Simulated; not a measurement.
# InRh: course of a relaxation

Theory: DFT PBE, scalar-relativistic, plane waves, PAW. Run with 420 eV cutoff, 14×14×14 k-mesh, Gaussian smearing of 0.10 eV, no spin polarisation.

What was changed: relaxed at 15 GPa.

Other phases may be more stable at this pressure.

Input:

```yaml
crystal:
  lattice:
    - [3.1482497496, 0.0, 0.0]
    - [0.0, 3.1482497496, 0.0]
    - [0.0, 0.0, 3.1482497496]
  atoms:
    - { symbol: In, position: [0.5, 0.5, 0.5] }
    - { symbol: Rh, position: [0.0, 0.0, 0.0] }
basis:
  ecutwfc: 420
kpoints:
  mp_grid: { grid: [14, 14, 14] }
hamiltonian:
  xc: pbe
scf:
  occupations: { method: gaussian, width: 0.1 }
output:
  forces: true
  stress: true
  eigenvalues: true
relax:
  adjacent_minimum: "off"
  f_tol: 0.008
  max_steps: 50
  cell: { stress_tol: 0.08, p_target: 15.0 }
```

F is the free energy. Steps run on the plane waves of an earlier cell, but the last one, and at times one on the way, on a freshly chosen basis, so a repeated geometry can differ a little in energy. The relaxation lowers the enthalpy F + PV at the target pressure, so F itself can rise.

Steps:

| step | F − F(1) (eV) | largest force component (eV/Å) | V (Å³/atom) | P (GPa) |
| --- | --- | --- | --- | --- |
| 1 | 0.0000 | 0.000 | 15.602 | 15.58 |
| 2 | -0.0194 | 0.000 | 15.708 | 14.08 |
| 3 | -0.0077 | 0.000 | 15.643 | 15.00 |
| 4 | -0.0078 | 0.000 | 15.643 | 14.99 |

Relaxed structure:

```cif
data_structure
_symmetry_space_group_name_H-M 'P 1'
_symmetry_Int_Tables_number 1
_cell_length_a 3.1510
_cell_length_b 3.1510
_cell_length_c 3.1510
_cell_angle_alpha 90.000
_cell_angle_beta 90.000
_cell_angle_gamma 90.000
_cell_volume 31.29
loop_
_atom_site_label
_atom_site_type_symbol
_atom_site_fract_x
_atom_site_fract_y
_atom_site_fract_z
_atom_site_occupancy
In1 In 0.50000 0.50000 0.50000 1
Rh1 Rh 0.00000 0.00000 0.00000 1
```

The structure is cubic, space group Pm-3m (No. 221). Conventional cell: a = 3.151 Å, b = 3.151 Å, c = 3.151 Å, α = 90.00°, β = 90.00°, γ = 90.00°. In (site symmetry m-3m) has 8 Rh at 2.73 Å as nearest neighbours. Rh (site symmetry m-3m) has 8 In at 2.73 Å as nearest neighbours.

The run converged. The run took about 15 core-seconds.